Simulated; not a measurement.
# ThAs: energy and pressure over a range of volumes, part 2 of 2

Aim: scale the cell of ThAs up and down at fixed shape and fractional positions, and get the equilibrium volume and bulk modulus with LAPW, PAW and all-electron datasets made for the crystal.

DFT PBE; a database cell (COD). «Crystal datasets» are all-electron PAW datasets made for this crystal.

## 9. Volume × 1.06, LAPW

Input file input.yaml:

```yaml
crystal:
  lattice:
    - [0.0, 3.0445638878, 3.0445638878]
    - [3.0445638878, 0.0, 3.0445638878]
    - [3.0445638878, 3.0445638878, 0.0]
  atoms:
    - { symbol: Th, position: [0.0, 0.0, 0.0] }
    - { symbol: As, position: [0.5, 0.5, 0.5] }
kpoints:
  mp_grid: { grid: [11, 11, 11] }
scf:
  occupations: { method: fermi_dirac, width: 0.08 }
hamiltonian:
  xc: pbe
  pseudopotentials: { kind: all_electron, lapw: { basis_error: 0.001 } }
output:
  forces: true
  stress: true
  eigenvalues: true
```

On the command line:

```bash
dft run input.yaml --threads 1 --pin off --max-ram 2048MiB --backend cpu --events-out ev --progress --plain --runs-dir out
```

The program printed (excerpt; [...] marks lines left out):

```text
LAPW: plane waves up to 6.866 Å⁻¹, error target 1.0e-3 eV per atom; small_component_spin mean_spin; As in spheres of 1.490 Å, 23 of its electrons in bands, Dirac shells []; Th in spheres of 1.555 Å, 30 of its electrons in bands, Dirac shells []
[...]
Pseudopotentials: kind: all_electron
Pseudopotential: Th, LAPW, valence charge 30, Koelling and Harmon's equation, gaussian nucleus
Pseudopotential: As, LAPW, valence charge 23, Koelling and Harmon's equation, gaussian nucleus
Functional definition: PBE
[...]
Crystal: 2 atoms, lattice volume = 56.442 Å³
Basis set: ecut = 179.6322815927054 eV, 331 PW (Γ), exchange–correlation at level 2
Bands: 32, of which v1, the nominal top of the filled ones, is band 27 counted from 1 (26 counted from 0)
Symmetry: 48 space group operations
Space group: Fm-3m (ITA 225), of the structure as read, at distance tolerance 3.8e-5 Å
k-points: 56 of 1331
[...]
SCF iter   1: F=—  HF=-780829.645628 eV  |F-HF|=—  |Δ(HF+E_count)|=         —  Δρ=2.22e-2  dr2=6.15e-1  ethr=1.16e-3  ⟨swp⟩=2.0  Hψ=11505  notcnv=0
[...]
the basis was enlarged: its passes take 54.4 KiB over the memory plan, 1 of 1 planned eigensolver slots
[...]
SCF iter  10: F=-780829.499045 eV  HF=-780829.499045 eV  |F-HF|=4.77e-8  |Δ(HF+E_count)|=   5.93e-8  Δρ=6.91e-6  dr2=6.09e-8  ethr=3.16e-10  ⟨swp⟩=2.9  Hψ=5646  notcnv=0
[...]
SCF converged after 10 iterations
Free energy (F): -780829.499045 eV
[...]
E sigma→0 (E₀):  -780829.484150 eV
Entropy (-TS):   -0.029789 eV (-14.894 meV/atom)
Fermi energy:    16.372293 eV
[...]
--- Forces (eV/Å), atoms counted from 1 ---
  atom   1  Th    -0.00000000     0.00000000    -0.00000000
  atom   2  As     0.00000000    -0.00000000    -0.00000000
[...]
--- Stress (GPa, compression-positive) ---
       -3.497032       0.000000       0.000000
        0.000000      -3.497032      -0.000000
        0.000000      -0.000000      -3.497032
  P = ⅓ Tr σ = -3.4970 GPa (-34.970 kbar)
--- Band table (eV; the first three rows and the last of 56) ---
[...]
```

Wall time 7 s (1 thread of AMD EPYC 9R45 (Zen 5), shared host); peak memory 0.4 GiB.

In short: pressure -3.50 GPa; no gap.

## 10. Volume × 1.06, PAW

Changes to input.yaml since step 9:

```diff
@@ -14,3 +14,3 @@
   xc: pbe
-  pseudopotentials: { kind: all_electron, lapw: { basis_error: 0.001 } }
+  pseudopotentials: { kind: paw }
 output:
@@ -19 +19,2 @@
   eigenvalues: true
+  efg: { contact_densities: true }
```

On the command line:

```bash
dft run input.yaml --threads 1 --pin off --max-ram 2048MiB --backend cpu --events-out ev --progress --plain --runs-dir out
```

The program printed (excerpt; [...] marks lines left out):

```text
Th: output.efg is read without spin–orbit coupling, which moves field gradients at and beside such atoms by some per cent and up to a factor of two; PAW files take it under magnetization.noncollinear and magnetization.spin_orbit
[...]
Pseudopotentials: kind: paw
Pseudopotential: Th, paw, valence charge 12, recommended cutoff 420 eV (normal)
Pseudopotential: As, paw, valence charge 15, recommended cutoff 420 eV (normal)
Functional definition: PBE
[...]
Crystal: 2 atoms, lattice volume = 56.442 Å³
Basis set: ecut = 420 eV, 1067 PW (Γ), exchange–correlation on 60×60×60 points (8 copies of the dense FFT grid, shifted against one another)
Bands: 18, of which v1, the nominal top of the filled ones, is band 14 counted from 1 (13 counted from 0)
Symmetry: 48 space group operations
Space group: Fm-3m (ITA 225), of the structure as read, at distance tolerance 3.8e-5 Å
k-points: 56 of 1331
[...]
  atom   1  Th    -0.00000000     0.00000000    -0.00000000
  atom   2  As     0.00000000     0.00000000     0.00000000
[...]
--- Stress (GPa, compression-positive) ---
       -3.536496       0.000000      -0.000000
       -0.000000      -3.536496      -0.000000
        0.000000       0.000000      -3.536496
  P = ⅓ Tr σ = -3.5365 GPa (-35.365 kbar)
--- PAW observables at the nuclei: V_zz in 10²¹ V/m², potentials from the cell's mean, atoms counted from 1 ---
  atom   1  Th V_zz =    -0.000000   η = 0.0000   by run symmetry: forbidden
            electrostatic potential = -20417.049910 V   contact ρ = 31074634.014613 e/Å³
  atom   2  As V_zz =    -0.000000   η = 0.0000   by run symmetry: forbidden
            electrostatic potential = -4521.507908 V   contact ρ = 235490.478795 e/Å³
--- Band table (eV; the first three rows and the last of 56) ---
  k-point 0: bands = ["-26.9894", "-22.1484", "-22.1484", "-22.1320", "-22.1320", "-22.1320", "-4.7176", "-4.7176", "-4.7176", "1.5783", "11.4935", "11.4935", "11.4935", "13.2188", "13.2188", "13.2188", "14.0486", "14.2735"]
[...]
```

Run time: 3.1 s. Hardware: 1 thread of AMD EPYC 9R45 (Zen 5), shared host; peak memory 0.53 GiB.

Result: pressure -3.54 GPa; no gap.

## 11. Volume × 1.06, crystal datasets

Changes to input.yaml since step 10:

```diff
@@ -14,3 +14,3 @@
   xc: pbe
-  pseudopotentials: { kind: paw }
+  pseudopotentials: { kind: all_electron, datasets: crystal }
 output:
```

On the command line:

```bash
dft run input.yaml --threads 1 --pin off --max-ram 2048MiB --backend cpu --events-out ev --progress --plain --runs-dir out
```

The program printed (excerpt; [...] marks lines left out):

```text
[...]
Th: output.efg is read without spin–orbit coupling, which moves field gradients at and beside such atoms by some per cent and up to a factor of two; PAW files take it under magnetization.noncollinear and magnetization.spin_orbit
[...]
Pseudopotentials: kind: all_electron
Pseudopotential: Th, paw, valence charge 12, recommended cutoff 300 eV (normal), Koelling and Harmon's equation, gaussian nucleus
Pseudopotential: As, paw, valence charge 15, recommended cutoff 300 eV (normal), Koelling and Harmon's equation, gaussian nucleus
Functional definition: PBE
[...]
Crystal: 2 atoms, lattice volume = 56.442 Å³
Basis set: ecut = 300 eV, 645 PW (Γ), exchange–correlation on 50×50×50 points (8 copies of the dense FFT grid, shifted against one another)
Bands: 18, of which v1, the nominal top of the filled ones, is band 14 counted from 1 (13 counted from 0)
Symmetry: 48 space group operations
[...]
  atom   1  Th    -0.00000000     0.00000000     0.00000000
  atom   2  As     0.00000000    -0.00000000     0.00000000
[...]
--- Stress (GPa, compression-positive) ---
       -3.500863      -0.000000       0.000000
        0.000000      -3.500863      -0.000000
       -0.000000       0.000000      -3.500863
  P = ⅓ Tr σ = -3.5009 GPa (-35.009 kbar)
--- PAW observables at the nuclei: V_zz in 10²¹ V/m², potentials from the cell's mean, atoms counted from 1 ---
  atom   1  Th V_zz =    -0.000000   η = 0.0000   by run symmetry: forbidden
            electrostatic potential = -20417.227551 V   contact ρ = 31047096.806692 e/Å³
  atom   2  As V_zz =    +0.000000   η = 0.0000   by run symmetry: forbidden
            electrostatic potential = -4521.437083 V   contact ρ = 235561.816045 e/Å³
--- Band table (eV; the first three rows and the last of 56) ---
  k-point 0: bands = ["-23.6648", "-18.8406", "-18.8406", "-18.8243", "-18.8243", "-18.8243", "-1.3976", "-1.3976", "-1.3976", "4.8955", "14.8120", "14.8120", "14.8120", "16.5349", "16.5349", "16.5349", "17.3725"]
[...]
```

It took 7 s on 1 thread of AMD EPYC 9R45 (Zen 5), shared host; peak memory 0.64 GiB.

In short: pressure -3.50 GPa; no gap.

## 12. All volumes together

The rows at scale 1 come from earlier runs of the unscaled cell with the same settings.

```
          method  volume (Å³/atom)  F above the lowest (meV/atom)  pressure (GPa)
            LAPW            25.040                           59.1            9.71
            LAPW            25.825                           21.7            5.64
            LAPW            26.624                            2.7            2.10
            LAPW            27.422                            0.0           -0.92
            LAPW            28.221                           11.2           -3.50
             PAW            25.040                           58.4            9.66
             PAW            25.825                           21.3            5.59
             PAW            26.624                            2.5            2.05
             PAW            27.422                            0.0           -0.96
             PAW            28.221                           11.4           -3.54
crystal datasets            25.040                              –            9.71
crystal datasets            26.624                              –            2.10
crystal datasets            28.221                              –           -3.50
```

## 13. Outcome

What follows sums up all 2 parts.

```
                      quantity           value
     equilibrium volume (LAPW)  27.166 Å³/atom
           bulk modulus (LAPW)         100 GPa
its pressure derivative (LAPW)             4.4
      equilibrium volume (PAW)  27.154 Å³/atom
            bulk modulus (PAW)         100 GPa
 its pressure derivative (PAW)             4.4
```

**Reading.** By LAPW, the pressure vanishes at 27.17 Å³/atom (+2.0 % from the starting cell) and the bulk modulus there is 100 GPa (Birch-Murnaghan, third order). PAW's volume lies -0.04 % and its modulus less than 0.1 % from LAPW's. No thermal or zero-point expansion is included. Spin-orbit coupling is left out, though the cell holds Th; in elements this heavy it can shift bands and gaps by tenths of an eV.
